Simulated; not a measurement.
Calculated with an electronic-structure code: SrRh₂, settings compared

Input:

```yaml
crystal:
  lattice:
    - [0.0, 3.863197, 3.863197]
    - [3.863197, 0.0, 3.863197]
    - [3.863197, 3.863197, 0.0]
  atoms:
    - { symbol: Rh, position: [0.625, 0.625, 0.625] }
    - { symbol: Rh, position: [0.125, 0.625, 0.625] }
    - { symbol: Rh, position: [0.625, 0.625, 0.125] }
    - { symbol: Rh, position: [0.625, 0.125, 0.625] }
    - { symbol: Sr, position: [0.0, 0.0, 0.0] }
    - { symbol: Sr, position: [0.25, 0.25, 0.25] }
  symmetry: { tolerance: 0.0003 }
kpoints:
  mp_grid: { grid: [4, 4, 4], shift: [0, 0, 0] }
magnetization:
  spin_polarized: false
scf:
  occupations: { method: fermi_dirac }
hamiltonian:
  pseudopotentials: { kind: paw }
  xc: r2scan
basis:
  ecutwfc: 500
output:
  forces: true
  stress: true
  eigenvalues: true
  write_density: true
  write_potential: true
  elf: true
  volumetric_format: npy
```

Run with:

```bash
dft run input.yaml --threads 1 --pin off --max-ram 2560MiB --backend cpu --events-out ev --progress --plain --runs-dir out
```

Origin of the cell: a database entry, scaled a little.

The smearing width isn't typed, so it takes its default of 0.1 eV.

Output of this run (shortened):

```
SCF iter   1: F=—  HF=-32772.809707 eV  Δρ=2.28e-2  dr2=6.38e-1  dr2_τ=7.02e-2  defer=5
SCF iter   2: F=—  HF=-32772.950041 eV  Δρ=1.04e-2  dr2=8.77e-2  dr2_τ=1.33e-2  defer=7
SCF iter   3: F=—  HF=-32772.951101 eV  Δρ=4.13e-3  dr2=1.96e-2  dr2_τ=6.46e-4  defer=7
SCF iter   4: F=—  HF=-32772.949468 eV  Δρ=1.04e-3  dr2=1.28e-3  dr2_τ=6.91e-5  defer=7
SCF iter   5: F=—  HF=-32772.949591 eV  Δρ=4.93e-4  dr2=4.30e-4  dr2_τ=1.95e-5  defer=7
SCF iter   6: F=—  HF=-32772.949569 eV  Δρ=2.98e-4  dr2=1.41e-4  dr2_τ=7.19e-6  defer=7
SCF iter   7: F=—  HF=-32772.949560 eV  Δρ=8.11e-5  dr2=1.03e-5  dr2_τ=1.27e-7  defer=7
SCF iter   8: F=—  HF=-32772.949546 eV  Δρ=9.08e-6  dr2=9.27e-8  dr2_τ=6.64e-9
SCF iter   9: F=-32772.949546 eV  HF=-32772.949546 eV  Δρ=1.71e-6  dr2=2.89e-9  dr2_τ=1.24e-10
SCF 1 converged in 9 iterations: F = -32772.949546 eV  dr2 = 2.89e-9
SCF converged after 9 iterations
Free energy (F): -32772.949546 eV
Harris-Foulkes:  -32772.949546 eV  (|F-HF|=1.24e-9)
Internal energy: -32772.742180 eV  (E = F + TS)
E sigma→0 (E₀):  -32772.845863 eV
Entropy (-TS):   -0.207366 eV (-34.561 meV/atom)
Fermi energy:    15.137820 eV
--- Per-component energies (eV) ---
  E_band       = -873.378604
  E_kinetic    = 2791.162417
  E_local      = -10019.606048  (includes V_loc(G=0)·N_el)
  E_nonlocal   = 1833.925443
  E_hartree    = 3609.164087
  E_xc         = -1194.215162
  E_vxc        = -1612.629289  (∫ρ·V_xc dr)
  E_paw        = -19852.520465  (= ΣΔE_a)
  E_vpaw       = -1189.314433  (= ΣTr[D̂ρ^β])
  E_aug_tail   = 0.002691  (compensation charges beyond the density's cutoff)
  E_vtau       = 104.749448  (kinetic-family band-sum trace: ∫τ·v_τ [+ j·A + Jᵃ·Aᵃ] dr)
  E_ewald      = -9938.883232
  E_core_change = -1.771911  (= ΣΔE_core)
  E_smearing   = -0.207366  (= −TS)
  Σ components = -32772.949546   (vs F -32772.949546, Δ=0.00e0)
--- Forces (eV/Å), atoms counted from 1 ---
  atom   1  Rh     0.000000    -0.000000    -0.000000
  atom   2  Rh     0.000000    -0.000000     0.000000
  atom   3  Rh     0.000000     0.000000    -0.000000
  atom   4  Rh     0.000000    -0.000000     0.000000
  atom   5  Sr     0.000000     0.000000    -0.000000
  atom   6  Sr     0.000000     0.000000    -0.000000
  max |Σ_I F_I| component: 4.05e-18 eV/Å
--- Stress (GPa, compression-positive) ---
       -1.432175       0.000000       0.000000
        0.000000      -1.432175       0.000000
        0.000000       0.000000      -1.432175
  P = ⅓ Tr σ = -1.4322 GPa (-14.322 kbar)
```

The same input was run again with these changes:

1. `scf.mixing.algorithm` default → msr1; `scf.mixing.beta` default → 0.2; `hamiltonian.hubbard` default → { sites: [{ species: Rh, l: d, u_eff: 5.0 }], double_counting: amf }; `kpoints.mp_grid.grid` [4, 4, 4] → [3, 3, 3]
2. `hamiltonian.pseudopotentials` { kind: paw } → { kind: nc }; `basis.xc_grid` default → 3
3. `kpoints.mp_grid.grid` [4, 4, 4] → [6, 6, 6]
4. `kpoints.mp_grid.grid` [4, 4, 4] → [1, 1, 1]; `scf.max_iter` default → 80

```tsv
run	end	SCF iterations	P (GPa)	max force component (eV/Å)	moment (μB)	ΔE(σ→0) (meV/atom)
base	converged	9	-1.43	0.000	–	0
1	converged	13	0.35	0.000	–	–
2	converged	10	-2.01	0.000	–	–
3	converged	8	-1.40	0.000	–	-17.91
4	converged	12	5.99	0.000	–	1388.50
```

Energies are compared only where functional, datasets, charge and starting cell are the same.

Not properties of the system: run 1 (too coarse or loose: `kpoints.mp_grid.grid` = [3, 3, 3]), run 4 (one k-point for a small cell).

Caveats of the base run: no moments, though an odd count or open d shells may carry them; the k mesh is coarse if the cell is a metal.

Run 2: the cutoff lies below the datasets' advice.

The base run took 9.8 s on 1 thread of Arm Neoverse V2 (shared host), peak memory 0.63 GiB, from the program's own first density.
